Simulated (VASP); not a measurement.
As2Ru (Anduoite):

```xyz
6
Lattice="5.4279 0.0000 0.0000 0.0000 6.1834 0.0000 0.0000 0.0000 2.9685" Properties=species:S:1:pos:R:3 pbc="T T T"
As    0.9227    2.2668    0.0000
As    4.5052    3.9166    0.0000
As    3.6367    0.8249    1.4843
As    1.7912    5.3585    1.4843
Ru    0.0000    0.0000    0.0000
Ru    2.7140    3.0917    1.4843
```

* Program: VASP 6.6.1
* Task: relaxation of cell and atoms
* Functional: LDA
* Potentials or basis: VASP PAW LDA potentials, release 64 (As, Ru_pv)
* Cutoff: 600 eV
* k mesh: 6 × 6 × 10
* Occupations: gaussian, width 0.03 eV
* Spin: no spin polarisation

At the start: pressure -3.3 GPa; volume 16.61 Å³/atom.

**Question.** Where does the relaxation end?

**Answer.** Over 8 steps the energy falls by 4.2 meV/atom and the volume is 16.31 Å³/atom (-1.8 %); space group Pnnm (No. 58, to 0.05 Å).

Step by step:
```tsv
step	energy change (eV)	largest force (eV/Å)	pressure (GPa)	volume (Å³)
1	0.0000	0.2250	-3.32	99.63
2	0.0389	0.1021	6.54	94.74
3	-0.0227	0.1374	0.15	97.74
4	-0.0227	0.1358	0.24	97.70
5	-0.0248	0.0235	0.09	97.79
6	-0.0249	0.0131	0.05	97.80
7	-0.0249	0.0116	-0.05	97.87
8	-0.0250	0.0040	-0.02	97.84
```

Final structure:
```
CELL_PARAMETERS angstrom
5.40142 0.00000 0.00000
0.00000 6.13499 0.00000
0.00000 0.00000 2.95252
ATOMIC_POSITIONS crystal
As 0.17094 0.36491 0.00000
As 0.82906 0.63509 0.00000
As 0.67094 0.13509 0.50000
As 0.32906 0.86491 0.50000
Ru 0.00000 0.00000 0.00000
Ru 0.50000 0.50000 0.50000
```

The LDA cell relaxation behind this (6 atoms in its input) took 6.6 min of wall time on 2 MPI ranks of Intel Xeon Platinum 8375C (Ice Lake). The command was `mpirun -np 2 vasp_std > vasp.out`. The host was shared, so the time is rough.
